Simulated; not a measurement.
Input and command of a plane-wave DFT calculation:

```yaml
crystal:
  lattice:
    - [4.2584428808, -0.0069804214, -0.5726648318]
    - [-0.0069804214, 4.3455528625, -0.1893633767]
    - [-0.3651488924, -0.1207439735, 2.5200598764]
  atoms:
    - { symbol: Si, position: [0.4999917759, 0.4994496472, 0.5003056752] }
    - { symbol: Si, position: [0.0003442619, 0.0001732134, -0.0003389705] }
    - { symbol: O, position: [0.6922366808, 0.6887985498, 0.0002555523] }
    - { symbol: O, position: [0.1935589476, 0.8067093199, 0.5013905693] }
    - { symbol: O, position: [0.3083145809, 0.3102498592, -0.0028757255] }
    - { symbol: O, position: [0.8055537529, 0.1946194106, 0.5012628992] }
basis:
  ecutwfc: 500
kpoints:
  mp_grid: { grid: [6, 6, 8] }
hamiltonian:
  xc: r2scan
scf:
  occupations: { method: gaussian, width: 0.05 }
output:
  forces: true
  stress: true
  eigenvalues: true
relax:
  adjacent_minimum: "off"
  f_tol: 0.01
  max_steps: 80
  cell: { stress_tol: 0.1 }
```

```bash
dft run input.yaml --threads 1 --pin off --max-ram 2560MiB --backend cpu --events-out ev --progress --plain --runs-dir out
```

Processor: Intel(R) Xeon(R) Processor @ 2.50GHz (Skylake/Cascade Lake), 1 thread, on a host shared with other jobs.

How long does it run, and how much memory does it take?

About 10 min on 1 thread of Intel(R) Xeon(R) Processor @ 2.50GHz (Skylake/Cascade Lake), on a shared host, peak memory 0.6 GiB. It solves 22 bands at 148 k points (the mesh reduced by symmetry) with about 1177 plane waves (on the last cell), in 52 SCF iterations over 9 ionic steps.
